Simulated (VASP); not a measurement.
# SiO2 (P3_121) in VASP: Born charges and dielectric tensor with LDA

Aim: the Born charges and dielectric tensor of SiO2 with LDA.

Program: VASP 6.6.1. These are calculated values, not measurements. Logs are shortened: lines on timing, memory, paths and dates and some standing lists are left out, and cuts for length are marked.

### Step 1. The crystal as given

Symmetry: P3_121, No. 152, trigonal system. The conventional cell has a = 5.010 Å, b = 5.010 Å, c = 5.470 Å, α = 90.00°, β = 90.00°, γ = 120.00°. Around Si (site symmetry 2) lie 4 O at 1.54 to 1.69 Å. Around O (site symmetry 1) lie 2 Si at 1.54 to 1.69 Å.

### Step 2. Born charges and dielectric tensor, LDA

Input file INCAR:

```
SYSTEM = SiO2
PREC = Accurate
ENCUT = 600
EDIFF = 1E-8
ISMEAR = 0
SIGMA = 0.02
LREAL = .FALSE.
LASPH = .TRUE.
NELM = 80
ALGO = Normal
ISIF = 2
LWAVE = .FALSE.
LCHARG = .FALSE.
LEPSILON = .TRUE.
IBRION = 8
NSW = 1
```

Input file KPOINTS:

```
regular mesh
0
G
  6 6 4
  0 0 0
```

Input file POSCAR:

```
SiO2
1.0
    5.0100000000      0.0000000000      0.0000000000
   -2.5050000000      4.3387872700      0.0000000000
    0.0000000000      0.0000000000      5.4700000000
Si O
3 6
Direct
    0.4666000000      0.0000000000      0.3333333300
    0.0000000000      0.4666000000      0.6666666700
    0.5334000000      0.5334000000      0.0000000000
    0.4275000000      0.1874000000      0.1287000000
    0.8126000000      0.2401000000      0.4620333300
    0.7599000000      0.5725000000      0.7953666700
    0.1874000000      0.4275000000      0.8713000000
    0.2401000000      0.8126000000      0.5379666700
    0.5725000000      0.7599000000      0.2046333300
```

Potentials or basis: VASP PAW LDA potentials, release 64 (Si, O).

Started as:

```
> cat potpaw_LDA.64/Si/POTCAR potpaw_LDA.64/O/POTCAR > POTCAR
> mpirun -np 1 vasp_std > vasp.out
```

OUTCAR:

```text
SYSTEM = SiO2
   PREC = Accurate
   ENCUT = 600
   EDIFF = 1E-8
   ISMEAR = 0
   LREAL = .FALSE.
   LASPH = .TRUE.
   NELM = 80
   ISIF = 2
   LEPSILON = .TRUE.
   IBRION = 8
   NSW = 1

 ion  position               nearest neighbor table
   1  0.467  0.000  0.333-   4 1.54   8 1.54   9 1.69   5 1.69   3 3.11   3 3.11   2 3.11   2 3.11

   2  0.000  0.467  0.667-   7 1.54   5 1.54   8 1.69   6 1.69   3 3.11   3 3.11   1 3.11   1 3.11

   3  0.533  0.533  0.000-   9 1.54   6 1.54   4 1.69   7 1.69   1 3.11   1 3.11   2 3.11   2 3.11

   4  0.428  0.187  0.129-   1 1.54   3 1.69
   5  0.813  0.240  0.462-   2 1.54   1 1.69
   6  0.760  0.572  0.795-   3 1.54   2 1.69
   7  0.187  0.428  0.871-   2 1.54   3 1.69
   8  0.240  0.813  0.538-   1 1.54   2 1.69
   9  0.572  0.760  0.205-   3 1.54   1 1.69

  LATTYP: Found a hexagonal cell.
 ALAT       =     5.0100000000
 C/A-ratio  =     1.0918163673

  Lattice vectors:

 A1 = (   5.0100000000,   0.0000000000,   0.0000000000)
 A2 = (  -2.5050000000,   4.3387872700,   0.0000000000)
 A3 = (   0.0000000000,   0.0000000000,   5.4700000000)

Analysis of symmetry for initial positions (statically):
=====================================================================
 Subroutine PRICEL returns:
 Original cell was already a primitive cell.

 Routine SETGRP: Setting up the symmetry group for a
 hexagonal supercell.

 Subroutine GETGRP returns: Found  6 space group operations
 (whereof  2 operations were pure point group operations)
 out of a pool of 24 trial point group operations.

The static configuration has the point symmetry C_2 .
 The point group associated with its full space group is D_3 .

Analysis of symmetry for dynamics (positions and initial velocities):
=====================================================================
 Subroutine PRICEL returns:
 Original cell was already a primitive cell.

 Routine SETGRP: Setting up the symmetry group for a
[... 1088 lines left out ...]
    2    -0.07193    -1.05804     0.01290
    3    -0.78874    -0.08530    -1.68984
 ion    8
    1    -1.24534    -0.51075     0.42029
    2    -0.39633    -2.06727     0.70215
    3     0.32050     0.72572    -1.68984
 ion    9
    1    -1.46901     0.52547     0.39793
    2     0.63989    -1.84360    -0.71505
    3     0.46824    -0.64042    -1.68984

 INTERNAL STRAIN TENSOR FOR ION    9 for displacements in x,y,z  (eV/Angst):
          X           Y           Z          XY          YZ          ZX
  --------------------------------------------------------------------------------
  x   -13.66939     1.82912     3.37019     6.26417     3.70208     1.54269
  y     6.01521   -10.13789   -20.30289    -2.07933   -16.47258     3.79260
  z     3.30745   -17.80573   -21.28890     2.35094   -18.48830     1.15916

 SECOND DERIVATIVES (NOT SYMMETRIZED)
 ------------------------------------
               1X          1Y          1Z          2X          2Y          2Z          3X          3Y          3Z          4X          4Y          4Z          5X          5Y          5Z          6X          6Y          6Z          7X          7Y          7Z          8X          8Y          8Z          9X          9Y          9Z
  1X   -35.820532   -0.000000    0.000000    2.092503    5.371058    0.438198    2.092503   -5.371058   -0.438198    8.675637   -8.050281   12.498436    7.217000    3.821594    3.068366   -0.074874    0.290022   -0.876772   -0.074874   -0.290022    0.876772    8.675637    8.050281  -12.498436    7.217000   -3.821594   -3.068366
  1Y     0.000000  -45.860823   27.630829    2.702423    6.756218    0.848355   -2.702423    6.756218    0.848355   -9.482714   12.664042  -15.761975    3.529367    5.315623    1.783400    0.579879   -1.805472   -0.685194   -0.579879   -1.805472   -0.685194    9.482714   12.664042  -15.761975   -3.529367    5.315623    1.783400
  1Z     0.000000   27.609248  -62.871133   -0.486362   -0.776651    6.923942    0.486362   -0.776651    6.923942   13.207677  -16.523262   22.873614    3.566838    3.384257    4.821850    1.348903    0.111033   -3.183839   -1.348903    0.111033   -3.183839  -13.207677  -16.523262   22.873614   -3.566838    3.384257    4.821850
  2X     2.094369    2.703501   -0.515598  -43.350750   -4.347574  -23.929000    9.086209    1.335395   -0.953796   -0.996144   -1.111775    1.031782    4.074931    6.826496    7.401052    8.974027   -2.514948   -3.078652   19.258951   -3.372435   19.899488    2.607908    0.868307   -0.010286   -1.749500   -0.386967    0.155010
  2Y     5.372136    6.754351   -0.803668   -4.347574  -38.330604  -13.815414   -1.333240   -0.237488   -0.044687   -0.821918   -0.884201   -0.416710    5.394063   17.264748   18.704950   -2.807174    3.558596    1.765583   -1.940002    2.080728   -2.942976    1.160533    9.924716   -3.548982   -0.676824   -0.130845    1.101904
  2Z     0.429419    0.809528    6.923942  -23.910310  -13.804624  -62.871133    0.915781   -0.032876    6.923942   -0.770609    1.112667   -3.183839    7.705726   19.699815   22.873614   -4.714271    1.396844    4.821850   20.913404   -3.176553   22.873614   -1.147434   -4.781100    4.821850    0.578294   -1.223701   -3.183839
  3X     2.094369   -2.703501    0.515598    9.086209   -1.335395    0.953796  -43.350750    4.347574   23.929000    2.607908   -0.868307    0.010286   -1.749500    0.386967   -0.155010   19.258951    3.372435  -19.899488    8.974027    2.514948    3.078652   -0.996144    1.111775   -1.031782    4.074931   -6.826496   -7.401052
  3Y    -5.372136    6.754351   -0.803668    1.333240   -0.237488   -0.044687    4.347574  -38.330604  -13.815414   -1.160533    9.924716   -3.548982    0.676824   -0.130845    1.101904    1.940002    2.080728   -2.942976    2.807174    3.558596    1.765583    0.821918   -0.884201   -0.416710   -5.394063   17.264748   18.704950
  3Z    -0.429419    0.809528    6.923942   -0.915781   -0.032876    6.923942   23.910310  -13.804624  -62.871133    1.147434   -4.781100    4.821850   -0.578294   -1.223701   -3.183839  -20.913404   -3.176553   22.873614    4.714271    1.396844    4.821850    0.770609    1.112667   -3.183839   -7.705726   19.699815   22.873614
  4X     8.667387   -9.474926   13.188567   -0.997728   -0.820306   -0.779774    2.616344   -1.171566    1.155504  -15.131110   14.745487  -17.380487    1.699729    0.489097    2.386542   -0.191061    0.603022   -0.572022    2.139308   -1.103129    2.074077   -0.224498    0.152393    0.067193    1.421629   -3.420071   -0.139600
  4Y    -8.051418   12.659261  -16.525363   -1.111882   -0.874715    1.117855   -0.862521    9.931284   -4.790730   14.745889  -30.915135   24.771145    0.188501   -0.432716    0.071357    0.902823    1.457903   -2.228379   -1.390570    0.698919   -1.341235   -0.155828    1.612916   -1.896401   -4.264995    5.862284    0.821752
  4Z    12.480327  -15.742386   22.846740    1.021592   -0.423031   -3.185372    0.018304   -3.570459    4.857203  -17.381011   24.767202  -32.181424    2.214404    0.624365    2.519059   -1.126769   -2.099491    2.502790    2.196540   -1.127948    1.958363   -0.062842   -1.902640    1.937932    0.639455   -0.525613   -1.255292
  5X     7.221764    3.521461    3.571142    4.072163    5.398364    7.717101   -1.742130    0.682101   -0.578204    1.697712    0.187660    2.215844  -14.198989  -14.207728  -12.762197    0.393803   -0.942478   -1.255068    1.152075    0.950593    1.608735    1.424389    4.266588   -0.641858   -0.020787    0.143439    0.124506
  5Y     3.830506    5.325864    3.396061    6.821872   17.254485   19.684315    0.390525   -0.130314   -1.234231    0.487462   -0.430869    0.618804  -14.207326  -31.847256  -27.437516   -1.243073    0.873209    2.031128    0.642372    0.236343    1.006392    3.421665    5.859524   -0.531774   -0.144003    2.859014    2.466821
  5Z     3.082956    1.801081    4.857203    7.393142   18.679473   22.846740   -0.144440    1.096240   -3.185372    2.381597    0.073935    2.502790  -12.758521  -27.435998  -32.181424   -1.647918    1.605547    2.519059    1.679156    0.896897    1.937932    0.135467    0.816591   -1.255292   -0.121438    2.466234    1.958363
  6X    -0.068807    0.575569    1.357977    8.983334   -2.813463   -4.726646   19.250422    1.941300  -20.905667   -0.193014    0.904274   -1.131474    0.393612   -1.240384   -1.643822  -39.739269   -0.538362   30.142684    8.079852    0.420869    0.781459    2.138819    1.390852   -2.198582    1.155050   -0.640655   -1.675928
  6Y     0.283993   -1.803637    0.116377   -2.504418    3.564294    1.394669    3.364808    2.076226   -3.158952    0.603679    1.460026   -2.102485   -0.940583    0.873230    1.609575   -0.537959   -6.306976    2.666371   -0.424055   -0.795938   -0.289979    1.103411    0.699407   -1.125585   -0.948875    0.233368    0.890010
  6Z    -0.877152   -0.673209   -3.185372   -3.101260    1.769378    4.857203  -19.873469   -2.937087   22.846740   -0.566486   -2.229913    2.519059   -1.254828    2.025556    2.502790   30.139532    2.668796  -32.181424   -0.774922   -0.290977   -1.255292   -2.075102   -1.338286    1.958363   -1.616314    1.005743    1.937932
  7X    -0.068807   -0.575569   -1.357977   19.250422   -1.941300   20.905667    8.983334    2.813463    4.726646    2.138819   -1.390852    2.198582    1.155050    0.640655    1.675928    8.079852   -0.420869   -0.781459  -39.739269    0.538362  -30.142684   -0.193014   -0.904274    1.131474    0.393612    1.240384    1.643822
  7Y    -0.283993   -1.803637    0.116377   -3.364808    2.076226   -3.158952    2.504418    3.564294    1.394669   -1.103411    0.699407   -1.125585    0.948875    0.233368    0.890010    0.424055   -0.795938   -0.289979    0.537959   -6.306976    2.666371   -0.603679    1.460026   -2.102485    0.940583    0.873230    1.609575
  7Z     0.877152   -0.673209   -3.185372   19.873469   -2.937087   22.846740    3.101260    1.769378    4.857203    2.075102   -1.338286    1.958363    1.616314    1.005743    1.937932    0.774922   -0.290977   -1.255292  -30.139532    2.668796  -32.181424    0.566486   -2.229913    2.519059    1.254828    2.025556    2.502790
  8X     8.667387    9.474926  -13.188567    2.616344    1.171566   -1.155504   -0.997728    0.820306    0.779774   -0.224498   -0.152393   -0.067193    1.421629    3.420071    0.139600    2.139308    1.103129   -2.074077   -0.191061   -0.603022    0.572022  -15.131110  -14.745487   17.380487    1.699729   -0.489097   -2.386542
  8Y     8.051418   12.659261  -16.525363    0.862521    9.931284   -4.790730    1.111882   -0.874715    1.117855    0.155828    1.612916   -1.896401    4.264995    5.862284    0.821752    1.390570    0.698919   -1.341235   -0.902823    1.457903   -2.228379  -14.745889  -30.915135   24.771145   -0.188501   -0.432716    0.071357
  8Z   -12.480327  -15.742386   22.846740   -0.018304   -3.570459    4.857203   -1.021592   -0.423031   -3.185372    0.062842   -1.902640    1.937932   -0.639455   -0.525613   -1.255292   -2.196540   -1.127948    1.958363    1.126769   -2.099491    2.502790   17.381011   24.767202  -32.181424   -2.214404    0.624365    2.519059
  9X     7.221764   -3.521461   -3.571142   -1.742130   -0.682101    0.578204    4.072163   -5.398364   -7.717101    1.424389   -4.266588    0.641858   -0.020787   -0.143439   -0.124506    1.152075   -0.950593   -1.608735    0.393803    0.942478    1.255068    1.697712   -0.187660   -2.215844  -14.198989   14.207728   12.762197
  9Y    -3.830506    5.325864    3.396061   -0.390525   -0.130314   -1.234231   -6.821872   17.254485   19.684315   -3.421665    5.859524   -0.531774    0.144003    2.859014    2.466821   -0.642372    0.236343    1.006392    1.243073    0.873209    2.031128   -0.487462   -0.430869    0.618804   14.207326  -31.847256  -27.437516
  9Z    -3.082956    1.801081    4.857203    0.144440    1.096240   -3.185372   -7.393142   18.679473   22.846740   -0.135467    0.816591   -1.255292    0.121438    2.466234    1.958363   -1.679156    0.896897    1.937932    1.647918    1.605547    2.519059   -2.381597    0.073935    2.502790   12.758521  -27.435998  -32.181424

 Eigenvectors and eigenvalues of the dynamical matrix
   1 f  =   39.468800 THz   247.989785 2PiTHz 1316.537462 cm-1   163.229768 meV
   2 f  =   39.468800 THz   247.989785 2PiTHz 1316.537461 cm-1   163.229768 meV
   3 f  =   37.725630 THz   237.037122 2PiTHz 1258.391550 cm-1   156.020597 meV
   4 f  =   34.066191 THz   214.044191 2PiTHz 1136.325821 cm-1   140.886382 meV
   5 f  =   34.066191 THz   214.044191 2PiTHz 1136.325820 cm-1   140.886382 meV
   6 f  =   33.417372 THz   209.967543 2PiTHz 1114.683555 cm-1   138.203085 meV
[... 16 lines left out ...]
  23 f  =    1.291401 THz     8.114110 2PiTHz   43.076492 cm-1     5.340802 meV
  24 f  =    1.291401 THz     8.114110 2PiTHz   43.076492 cm-1     5.340802 meV
  25 f/i=    0.013004 THz     0.081709 2PiTHz    0.433779 cm-1     0.053782 meV
  26 f/i=    0.014700 THz     0.092366 2PiTHz    0.490355 cm-1     0.060796 meV
  27 f/i=    0.014700 THz     0.092366 2PiTHz    0.490355 cm-1     0.060796 meV

 MACROSCOPIC STATIC DIELECTRIC TENSOR IONIC CONTRIBUTION
 ------------------------------------------------------
           3.044169     0.000000    -0.000000
           0.000000     3.044169     0.000000
          -0.000000     0.000000     2.541157
 ------------------------------------------------------

 ELASTIC MODULI CONTR FROM IONIC RELAXATION (kBar)
 Direction    XX          YY          ZZ          XY          YZ          ZX
 --------------------------------------------------------------------------------
 XX      -10982.1275  -1562.3398  -2815.5649      0.0000   4387.3805     -0.0000
 YY       -1562.3398 -10982.1274  -2815.5649     -0.0000  -4387.3805      0.0000
 ZZ       -2815.5649  -2815.5649  -2412.3845      0.0000      0.0000     -0.0000
 XY           0.0000     -0.0000      0.0000  -4709.9252     -0.0000   4426.1213
 YZ        4387.3805  -4387.3805      0.0000     -0.0000  -5791.1424      0.0000
 ZX          -0.0000      0.0000     -0.0000   4426.1213      0.0000  -5876.9774
 --------------------------------------------------------------------------------

 PIEZOELECTRIC TENSOR IONIC CONTR  for field in x, y, z        (C/m^2)
          XX          YY          ZZ          XY          YZ          ZX
  --------------------------------------------------------------------------------
  x    -1.16440     1.16440    -0.00000     0.00000     1.14923    -0.00000
  y    -0.00000     0.00000    -0.00000     1.16440     0.00000    -1.15638
  z     0.00000     0.00000     0.00000     0.00374     0.00000    -0.00000
```

It took 42 min on 1 thread of Intel Xeon Platinum 8488C (Sapphire Rapids), shared host; peak memory 0.8 GiB.

What came out:

| Item | Value |
| --- | --- |
| Band gap on the k mesh | 4.95 eV, indirect (least direct gap 5.37 eV) |
| Electronic dielectric tensor (diagonal) | 2.42, 2.42, 2.49 |
| Born charges (mean of the diagonal) | Si +3.33; O -1.67 e |
| Highest phonon frequency at Γ, LO-TO splitting left out | 1317 cm⁻¹ |

Levels at points of the mesh, in eV from the valence-band top:
| k point | band 22 | band 23 | band 24 | band 25 | band 26 | band 27 |
| --- | --- | --- | --- | --- | --- | --- |
| (0.00, 0.00, 0.00) | -0.54 | -0.43 | -0.43 | 4.95 | 7.50 | 7.50 |
| (0.50, 0.00, 0.00) | -1.03 | -0.29 | -0.04 | 7.11 | 7.65 | 8.55 |
| (0.00, 0.00, 0.50) | -0.18 | -0.18 | -0.09 | 6.54 | 6.54 | 7.25 |
| (0.50, 0.00, 0.50) | -0.84 | -0.66 | -0.28 | 7.59 | 8.11 | 8.17 |

Phonon frequencies in cm⁻¹ (negative: imaginary):
| q point | frequencies |
| --- | --- |
| (0.000, 0.000, 0.000) | 0 0 0 43 43 71 201 201 283 328 376 376 388 388 423 425 585 585 665 691 691 1115 1136 1136 1258 1317 1317 |

Electronic dielectric tensor:
```
2.42 0.00 0.00
0.00 2.42 0.00
0.00 0.00 2.49
```

Born effective charge tensors (e):
atom 1, Si
```
 2.96  0.00  0.00
 0.00  3.67 -0.25
 0.00  0.26  3.38
```
atom 2, Si
```
 3.49  0.31  0.22
 0.31  3.14  0.13
-0.22 -0.13  3.38
```
atom 3, Si
```
 3.49 -0.31 -0.22
-0.31  3.14  0.13
 0.22 -0.13  3.38
```
atom 4, O
```
-1.25  0.51 -0.42
 0.40 -2.07  0.70
-0.32  0.73 -1.69
```
atom 5, O
```
-1.47 -0.53 -0.40
-0.64 -1.84 -0.72
-0.47 -0.64 -1.69
```
atom 6, O
```
-2.25  0.19  0.82
 0.07 -1.06  0.01
 0.79 -0.09 -1.69
```
atom 7, O
```
-2.25 -0.19 -0.82
-0.07 -1.06  0.01
-0.79 -0.09 -1.69
```
atom 8, O
```
-1.25 -0.51  0.42
-0.40 -2.07  0.70
 0.32  0.73 -1.69
```
atom 9, O
```
-1.47  0.53  0.40
 0.64 -1.84 -0.72
 0.47 -0.64 -1.69
```

Caveat: the cell was measured hot, at 923 K. A k mesh can miss the band edges.
